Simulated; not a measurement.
## Ta2O5 (Cmmm): gap against strain (epitaxial in the xy plane)

Ta2O5 (Cmmm) from a database of computed structures, relaxed with r2SCAN, then strained (epitaxial in the xy plane; changes of length per length, axes as in the cell below) with the atoms relaxed again within the symmetry that is left. Space group Cmmm (No. 65), orthorhombic; conventional cell a = 3.838 Å, b = 13.034 Å, c = 3.858 Å, 13.78 Å³ an atom. Ta is surrounded by 6 O at 1.90–2.21 Å; O is surrounded by 2 Ta at 1.93 Å; O is surrounded by 3 Ta at 1.99–2.21 Å; O is surrounded by 2 Ta at 1.90 Å. The values are computed, spin-unpolarised, and not measurements.

```xyz
7
Lattice="3.8378 0.0000 -0.0299 0.0000 3.8579 0.0000 -1.8681 0.0000 6.5317" Properties=species:S:1:pos:R:3 pbc="T T T"
Ta    0.9997    0.0000    5.1501
Ta    0.9701    0.0000    1.3517
O     1.0001    1.9289    5.1991
O     0.9696    1.9289    1.3027
O    -0.9152    0.0000    5.6784
O     2.8850    0.0000    0.8234
O     0.9849    0.0000    3.2509
```

Gaps are the least over each mesh (PBE 8×6×8, r2SCAN 8×6×8, HSE06 4×4×4 when unstrained) and the special points, which keep their unstrained names; stress is the change from the unstrained cell, compression positive.

```tsv
strain (%)	free normal strain (%)	gap, PBE (eV)	gap, r2SCAN (eV)	gap, HSE06 (eV)	edges, HSE06	in-plane stress, r2SCAN (GPa)	energy rise, r2SCAN (meV/atom)
-3.0	+2.07	2.585	3.011	4.023	(-1/2, -1/2, -0.005) → (0.258, 0, 0.466)	+16.63	43.5
-2.0	+1.32	2.420	2.852	3.835	(1/2, 1/2, 0) → Y	+11.49	19.4
-1.0	+0.64	2.350	2.776	3.750	(1/2, 1/2, 0) → Y	+5.60	4.8
0.0	0.00	2.266	2.685	3.651	(-1/2, -1/2, 0.495) → Y	0.00	0.0
+1.0	-0.59	2.178	2.590	3.548	(1/2, 1/2, 1/2) → Y	-5.21	4.5
+2.0	-1.16	2.090	2.493	3.443	(1/2, 1/2, 1/2) → Y	-10.01	17.8
+3.0	-1.68	2.002	2.397	3.339	(1/2, 1/2, 1/2) → Y	-14.40	39.0
```

Between zero and the nearest strains the slope of the HSE06 gap against strain is -0.099 eV per percent for negative and -0.103 for positive strain.

Spin-orbit coupling is left out, which matters wherever the heavy atoms make up the band edges.

Where an edge lies off the special points, it is a point of the mesh or the k point where a search put PBE's edge or least direct gap, reused for the other functionals, whose own edges may lie a little apart.

Coordinates of k points refer to the reciprocal vectors of the primitive cell of the runs.

The meshes of the hybrids are coarse, so their gaps aren't converged to the digits shown.

Wall-clock times with 7 atoms in the input: PBE single point (7 runs), 8.8 to 12 s each on 2 threads; r2SCAN single point (7 runs), 20 to 27 s each on 2 threads; HSE06 single point (7 runs), 32 to 44 s each on one NVIDIA H100 GPU, with 2 threads. They ran on 2 threads of AMD EPYC 7R13 (Zen 3), plus one NVIDIA H100 GPU for 7 of the runs. Each time covers all that its run computed. The hosts were shared, so the times are rough. The program was a development build.
